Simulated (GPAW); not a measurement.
Crystal: SiRu.

```
CELL_PARAMETERS angstrom
2.91612 0.00000 0.00000
0.00000 2.91612 0.00000
0.00000 0.00000 2.91612
ATOMIC_POSITIONS crystal
Ru 0.00000 0.00000 0.00000
Si 0.50000 0.50000 0.50000
```

The cell comes from a database or a generator and needn't be the stable form of this composition.

A sound run:

| Property | Result |
| --- | --- |
| Program | GPAW 26.7.0 |
| Task | single point |
| Functional | PBE |
| Potentials or basis | GPAW PAW data sets (gpaw-data 1.2.1) |
| Cutoff | 600 eV |
| Basis | pw |
| k mesh | 7 × 7 × 7 |
| Occupations | fermi-dirac, width 0.05 eV |
| Spin | no spin polarisation |

It gives pressure 7.9 GPa; band gap on the k mesh none (metal or under the smearing width).

Q: What do these careless settings give instead: k mesh 4 × 4 × 4 in place of 7 × 7 × 7?

A: Pressure 9.6 GPa; band gap on the k mesh none (metal or under the smearing width). The run converged, but these numbers show the error of the settings and aren't properties of the crystal.

Run times: of two timed runs behind this (PBE single point; inputs of 2 atoms), the shorter took 9.3 s of wall time and the longer 13 s, on one thread of AMD EPYC 7R43 (Zen 3). The hosts were shared with other jobs, which can slow a run.
